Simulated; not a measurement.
A crystal relaxed with r2SCAN+rVV10 has space group I4_1/a:1 (No. 88) and a = 5.140 Å, c = 11.110 Å.

```
atom  site       x       y       z
  Xx    4a  0.0000  0.5000  0.2500
  Mo    4b  0.5000  0.0000  0.2500
   O   16f  0.7439  0.8413  0.1630
```

With r2SCAN the valence top lies at Γ–X (0.23 of the way from Γ) and the conduction bottom at Γ–M (0.46 of the way from Γ), 2.82 eV higher; the smallest vertical gap, at Γ, is 2.84 eV. The HSE06 gap is indirect, 3.82 eV (Γ–X (0.23 of the way from Γ) to Γ–M (0.46 of the way from Γ)), below the direct gap of 3.85 eV at Γ. Meshes: r2SCAN 8×8×8, HSE06 4×4×4.

Task: Which element is Xx?
A. Hg
B. Mg
C. Zn
D. Cd

Result: D. Xx is Cd: CdMoO4 (started from an entry of an open crystallographic database). Cd has 8 O at 2.38–2.40 Å; Mo has 4 O at 1.78 Å; O has 1 Mo at 1.78 Å and 2 Cd at 2.38–2.40 Å.

Calculated for a static, non-magnetic cell.

Spin-orbit coupling is left out.

Where an edge lies off the special points, it is a point of the mesh or the k point where a search put PBE's edge or least direct gap, reused for the other functionals, whose own edges may lie a little apart.

The meshes of the hybrids are coarse, so their gaps aren't converged to the digits shown.

Run times: 7 timed runs behind this (inputs of 12 atoms) took 15 s to 4.4 min of wall time each (median 50 s), on 4 threads of Arm Neoverse V1. For example: PBE band structure, 19 s; r2SCAN single point, 36 s; r2SCAN+rVV10 relaxation, 80 s; HSE06 single point, 4.4 min. Each time covers all that its run computed. The hosts were shared with other jobs. The program was a development build.
